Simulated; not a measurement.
## Computed properties of CsICl₂

```
Cs I Cl
1.0
     3.18372    1.83812    4.14586
    -3.18372    1.83812    4.14586
     0.00000   -3.67625    4.14586
Cs I Cl
1 1 2
Direct
  0.00000 0.00000 0.00000
  0.50000 0.50000 0.50000
  0.70555 0.70555 0.70555
  0.29445 0.29445 0.29445
```

Atom numbers follow the list: Cs1, I2, Cl3, Cl4.

Structure from Materials Project entry mp-22990 (possibly hypothetical), not relaxed further.

No spin–orbit coupling, which matters for the heavy atoms here.

Levels of theory: DFT, PBEsol, all-electron LAPW, scalar-relativistic; DFT, PBEsol, PAW with the program's default frozen-core files, scalar-relativistic; DFT, PBEsol, all-electron PAW with datasets made for the crystal, scalar-relativistic.

For LAPW: a Γ-centred 5×5×5 k mesh, Fermi–Dirac smearing of 0.02 eV, basis error target 1 meV/atom, no spin polarisation. PAW takes a cutoff of 420 eV at this cell (files made with PBE, cores remade for this functional). The crystal-made all-electron datasets (AE datasets) take a cutoff of 200 eV at this cell. The runs share mesh, smearing and spin set-up. Values come from LAPW unless marked.

Spin–orbit coupling is left out, which moves gradients at and beside heavy atoms by some per cent and at worst by a factor of two.

* Field gradients Vzz (crystal-made datasets): Cs1 2.87 (η = 0.00), I2 172.6 (η = 0.00), Cl3 21.94 (η = 0.00) in 10²¹ V/m²
* Band gap: 2.18 eV
* Smallest direct gap on the path: 2.48 eV
* Largest force: 0.00157 Ha/bohr on Cl3
* Stress xx, yy, zz (compression positive): -0.60, -0.60, -0.85 GPa
* Pressure at this cell: -0.68 GPa
* Volume per atom: 36.39 Å³

Q: Predict this quantity. Bader charges (from the PAW run).

A: Cs1 +0.87, I2 +0.27, Cl3 -0.57 e.

Q: Löwdin charges (with 0.15 e of the cell spilling out of the atomic basis, so their sizes and signs hang on that basis): what does the calculation give?

A: Cs1 0.77, I2 0.24, Cl3 -0.43 e.

Time and hardware: 3 timed runs behind this (inputs of 4 atoms) needed 35 s to 1.9 min of wall time each, on one thread (processor not recorded). The program was a development build.
